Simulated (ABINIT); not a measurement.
A run of ABINIT 10.8.3 (patched build) is set up as follows.

The input run.abi:

```
# Datasets: one volume each
ndtset 7
getwfk -1
scalecart1 3*0.9795861087
scalecart2 3*0.9864848297
scalecart3 3*0.9932883884
scalecart4 3*1.0000000000
scalecart5 3*1.0066227096
scalecart6 3*1.0131594038
scalecart7 3*1.0196128224

# Pseudopotentials
pp_dirpath "./"
pseudos "Ge.GGA_PBE-JTH.xml"

# Structure
acell 4.0006828887 4.0006828887 4.0006828887 Angstrom
rprim
     0.0000000000     0.7071067812     0.7071067812
     0.7071067812     0.0000000000     0.7071067812
     0.7071067812     0.7071067812     0.0000000000
ntypat 1
znucl 32
natom 2
typat 1 1
xred
     0.7500000000     0.7500000000     0.7500000000
     0.5000000000     0.5000000000     0.5000000000

# Plane-wave basis
ecut 28.0
pawecutdg 50.0
pawxcdev 0

# k points
kptopt 1
ngkpt 8 8 8
nshiftk 1
shiftk 0.0 0.0 0.0

# Exchange and correlation
ixc 11

# Bands and occupations
nband 18
occopt 3
tsmear 0.05 eV

# SCF cycle
nstep 100
tolvrs 1.0e-9

# Output
iomode 3
prtwf 1
prtden 0
prteig 0
prtebands 0
```

Potentials or basis: JTH PAW PBE v2.0.

Command:

```sh
$ abinit run.abi > log 2>&1
```

(1) Estimate the bulk modulus.

(2) What does it give for the equilibrium volume?

## Answers

(1) 58 GPa (rough).

(2) 23.97 Å³/atom (rough: see the caveat).

Caveat: pressures at fixed basis lie under the slope of the energies; the minimum lies near or beyond the end of the volumes run; the atomic spheres overlap.

Cost: the PBE equation of state behind this (2 atoms in its input) took 4.3 min of wall time on one thread of Arm Neoverse V2. The host was shared with other jobs.
